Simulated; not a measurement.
Cu3N under changes of volume

One of the cells (13.794 Å³/atom); the others are scaled copies at fixed shape and fractional positions:

```xyz
4
Lattice="3.8070 0.0000 0.0000 0.0000 3.8070 0.0000 0.0000 0.0000 3.8070" Properties=species:S:1:pos:R:3 pbc="T T T"
Cu    0.0000    0.0000    1.9035
Cu    0.0000    1.9035    0.0000
Cu    1.9035    0.0000    0.0000
N     0.0000    0.0000    0.0000
```

| Property | Result |
| --- | --- |
| Program | unnamed code |
| Functional | PBEsol |
| Potentials or basis | all-electron LAPW, scalar-relativistic |
| Cutoff | 444 eV (chosen from the basis error) |
| Basis error allowed | 0.001 eV/atom |
| k mesh | 7 × 7 × 7 |
| Occupations | fermi-dirac, width 0.05 eV |
| Spin | no spin polarisation |

```csv
volume (Å³/atom),energy over the lowest point (meV/atom),pressure (GPa),gap on the mesh (eV)
12.966,4.20,4.0,0.84
13.242,0.00,0.9,0.87
13.518,0.81,-1.8,0.90
13.794,6.05,-4.2,0.93
14.070,15.24,-6.4,0.96
14.346,?,?,?
14.622,43.74,-10.0,1.02
```

Question: What does the run at 14.346 Å³/atom give?

Answer: Energy over the lowest point 27.94 meV/atom; pressure -8.3 GPa; gap on the mesh 0.99 eV.

Worked out: A Birch-Murnaghan fit of order 3 (a polynomial in V^(-2/3)) to the other rows has its minimum at 13.33 Å³/atom with B0 = V·E''(V) = 135 GPa and B' = 4.7. It gives 27.93 meV/atom at 14.346 Å³/atom, against the run's 27.94, and -dE/dV = -8.3 GPa, against -8.3. A straight line through the other rows of the gap, of slope 1.5 eV per unit of ln V, gives 0.99 eV, against the run's 0.99.

Energies are extrapolated to zero smearing.

Caveats: an odd mesh through Γ misses points on the zone boundary, where band edges often lie.

Run times: 7 timed runs behind this (PBEsol single point; inputs of 4 atoms) took 11 to 12 s of wall time each (median 11 s), on 2 threads of AMD EPYC 7R13 (Zen 3). Launch command: `dft run input.yaml --threads 2 --pin off --max-ram 8192MiB --backend cpu --events-out ev --progress --plain --runs-dir out`. The hosts were shared with other jobs. The program was a development build.
